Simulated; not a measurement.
# CoTe (P6_3/mmc): equation of state

One table from this session's results is given with a row withheld; the runs are named, their logs left out.

The COD entry's cell or inner coordinates are ideal or old and differ from later refinements, so a difference from it is no clean test against experiment.

Method: DFT PBE+U (U_eff = 3.3 eV on Co 3d), scalar-relativistic, plane waves, PAW.

**The system as given**

The structure is hexagonal, space group P6_3/mmc (No. 194). The conventional cell has a = 4.161 Å, b = 4.161 Å, c = 5.332 Å, α = 90.00°, β = 90.00°, γ = 120.00°. Co (site symmetry -3m) has 2 Co at 2.67 Å and 6 Te at 2.75 Å as nearest neighbours. Around Te (site symmetry -6m2) lie 6 Co at 2.75 Å.

Coordinates:

```xyz
4
Lattice="4.1605 0.0000 0.0000 -2.0803 3.6031 0.0000 0.0000 0.0000 5.3316" Properties=species:S:1:pos:R:3 pbc="T T T"
Co    0.0000    0.0000    0.0000
Co    0.0000    0.0000    2.6658
Te    0.0000    2.4021    1.3329
Te    2.0803    1.2010    3.9987
```

This cell comes from an earlier session at PBE+U (U_eff = 3.3 eV on Co 3d): 19.981 Å³/atom at 0.00 GPa, on a 8×8×6 mesh.

Volume factors to run: 0.980, 1.020, 0.960, 1.040.

Set-up of the first run:

The input, input.yaml:

```yaml
crystal:
  lattice:
    - [4.132605411, 0.0, 0.0]
    - [-2.0663027055, 3.5789412697, 0.0]
    - [0.0, 0.0, 5.2958066513]
  atoms:
    - { symbol: Co, position: [0.0, 0.0, 0.0], spin: 1.78 }
    - { symbol: Co, position: [0.0, 0.0, 0.5], spin: 1.78 }
    - { symbol: Te, position: [0.3333333333, 0.6666666667, 0.25] }
    - { symbol: Te, position: [0.6666666667, 0.3333333333, 0.75] }
basis:
  ecutwfc: 420
  ecutrho_ratio: 4
kpoints:
  mp_grid: { grid: [8, 8, 6] }
hamiltonian:
  xc: pbe
  hubbard:
    sites:
      - { species: Co, l: d, u_eff: 3.3, starting_ns: start.occupation_matrices }
    ns_hold: { iters: 6 }
scf:
  occupations: { method: gaussian, width: 0.05 }
  lower_state_search: "off"
output:
  forces: true
  stress: true
  eigenvalues: true
  populations: true
magnetization:
  spin_polarized: true
relax:
  f_tol: 0.01
  max_steps: 40
  cell: { stress_tol: 0.1, fix: [volume] }
```

start.occupation_matrices holds the open shells' occupation matrices from the neighbouring geometry.

On the command line:

```console
dft run input.yaml --threads 2 --pin off --max-ram 5120MiB --backend cpu --events-out ev --progress --plain --runs-dir out
```

Among the steps run: Scaling the volume by 0.980; Volume × 1.020; Volume × 0.960; Scaling the volume by 1.040.

One table of the session follows, with a row left open; its other results are not shown here.

It belongs to the step «Energy and pressure against volume». 

```
volume (Å³/atom)  energy (meV/atom)  pressure (GPa)  moment of atom 1 (μB)
          19.182               7.58            3.20                   1.56
          19.582                  ?               ?                      ?
          19.981               0.00            0.00                   1.62
          20.381               1.74           -1.34                   1.64
          20.781               6.61           -2.54                   1.67
```

Estimate the missing values for volume (Å³/atom) = 19.582.

Worked estimate for «energy (meV/atom)». A straight line through the neighbours (19.182, 7.58) and (19.981, 0.00) gives 7.58 + (0.00 − 7.58) × (19.582 − 19.182) / (19.981 − 19.182) = 3.79; a parabola fitted to 3 rows on both sides gives 1.94.

The run gave: energy (meV/atom): 1.78; pressure (GPa): 1.51; moment of atom 1 (μB): 1.59. In «energy (meV/atom)» the line misses by +2.01 and the parabola by +0.16.

Caveats from the session: Warnings in the runs' records: filled band counts differ across k points, stability check not made.

Time and hardware: 5 of the runs behind this (inputs of 4 atoms) needed 26 to 55 s of wall time each (median 37 s), on 2 threads of Intel Xeon Platinum 8259CL (Skylake/Cascade Lake). The hosts were shared with other jobs. The program was a development build.
